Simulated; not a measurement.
Crystal: MgNi3C.

```
Ni Mg C
1.0
     3.80890    0.00000    0.00000
     0.00000    3.80890    0.00000
     0.00000    0.00000    3.80890
Ni Mg C
3 1 1
Direct
  0.50000 0.50000 0.00000
  0.50000 0.00000 0.50000
  0.00000 0.50000 0.50000
  0.00000 0.00000 0.00000
  0.50000 0.50000 0.50000
```

| Property | Result |
| --- | --- |
| Program | unnamed code |
| Task | relaxation of cell and atoms |
| Functional | PBEsol |
| Potentials or basis | built-in PAW |
| Cutoff | 420 eV (not typed: the program's choice for these potentials) |
| k mesh | 7 × 7 × 7 |
| Occupations | fermi-dirac, width 0.05 eV |
| Spin | collinear spin, ferromagnetic start |
| Starting moments | [1.0, 1.0, 1.0, 0.0, 0.0] μB |
| Hubbard terms | Ni d U = 6 eV |

At the start: volume 11.05 Å³/atom.

**Question.** Where does the relaxation end?

**Answer.** It ends after 6 steps and the volume is 10.70 Å³/atom (-3.2 %); space group Pm-3m (No. 221, to 0.05 Å); moment 0.00 μB per cell.

The path:
```csv
step,energy change (eV),largest force (eV/Å),volume (Å³)
1,0.0000,0.0000,55.26
2,-0.0243,0.0000,54.38
3,-0.0331,0.0000,53.46
4,-0.0331,0.0000,53.51
5,-0.0315,0.0000,53.51
6,-0.0315,0.0000,53.51
```

Final structure:
```xyz
5
Lattice="3.7684 0.0000 0.0000 0.0000 3.7684 0.0000 0.0000 0.0000 3.7684" Properties=species:S:1:pos:R:3 pbc="T T T"
Ni    1.8842    1.8842    0.0000
Ni    1.8842    0.0000    1.8842
Ni    0.0000    1.8842    1.8842
Mg    0.0000    0.0000    0.0000
C     1.8842    1.8842    1.8842
```

Caveat: the magnetic or orbital state may not be the lowest; the plane-wave basis is chosen anew once the cell has moved, so the energies of steps on either side of that aren't comparable; the PAW data sets come from PBE, with cores solved anew for the run's functional, which leaves a small shift of forces and pressure; the U is typed as a test and isn't derived for this compound; the starting moments weren't kept.

Run time: the PBEsol+U cell relaxation behind this (5 atoms in its input) needed 67 s (wall time) on 2 threads of AMD EPYC 7R43 (Zen 3), with a peak memory of 0.95 GiB. Launch command: `dft run input.yaml --threads 2 --pin off --max-ram 5632MiB --backend cpu --events-out ev --progress --plain --runs-dir out`. The host was shared, so the time is rough. The program was a development build.
